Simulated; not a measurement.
## Straining RhPb

These are results of DFT PBEsol, scalar-relativistic, plane waves, PAW, not measurements. (420 eV cutoff, 6×6×8 k-mesh, Gaussian smearing of 0.10 eV, no spin polarisation)

Starting point, cell and atoms relaxed:

```
Rh Pb
1.0
     5.66276    0.00000    0.00000
    -2.83138    4.90409    0.00000
     0.00000    0.00000    4.44270
Rh Pb
3 3
Direct
  0.50000 0.00000 0.00000
  0.50000 0.50000 0.00000
  0.00000 0.50000 0.00000
  0.33333 0.66667 0.50000
  0.66667 0.33333 0.50000
  0.00000 0.00000 0.00000
```

Deformation: biaxial strain in the a-b plane, with the length and tilt of c and the atoms relaxed, all within the symmetry that the strain leaves. Energies are extrapolated to zero smearing.

Spin–orbit coupling is left out, which can shift energies with elements as heavy as these.

```
strain (%)  ΔE (meV/atom) a (Å) b (Å) c (Å)
      -6.0          157.0  5.323  5.323  4.642
      -4.0           65.3  5.436  5.436  4.563
      -2.0           14.9  5.550  5.550  4.499
      +0.0            0.0  5.663  5.663  4.443
      +2.0           12.6  5.776  5.776  4.385
      +4.0           46.6  5.889  5.889  4.329
      +6.0           96.9  6.003  6.003  4.268
```

(1) What stiffness (1/V) d²E/dε² at zero strain does a cubic fit over all points give?

(2) How does the free axis c answer a small strain?

Results:

(1) A cubic fit gives (1/V) d²E/dε² = 551 GPa at zero strain (twice the biaxial modulus).

(2) Between the innermost points its strain is -0.64 times the applied one.

Wall time of the runs with 6 atoms in the input, where recorded: PBEsol single point, 14 s on one thread of Arm Neoverse V1; PBEsol cell relaxation (6 runs), 47 to 74 s each on one thread of Intel Xeon Platinum 8259CL (Skylake/Cascade Lake). The times give a sense of scale, and aren't a controlled comparison. The hosts were shared, so the times are rough. The program was a development build.
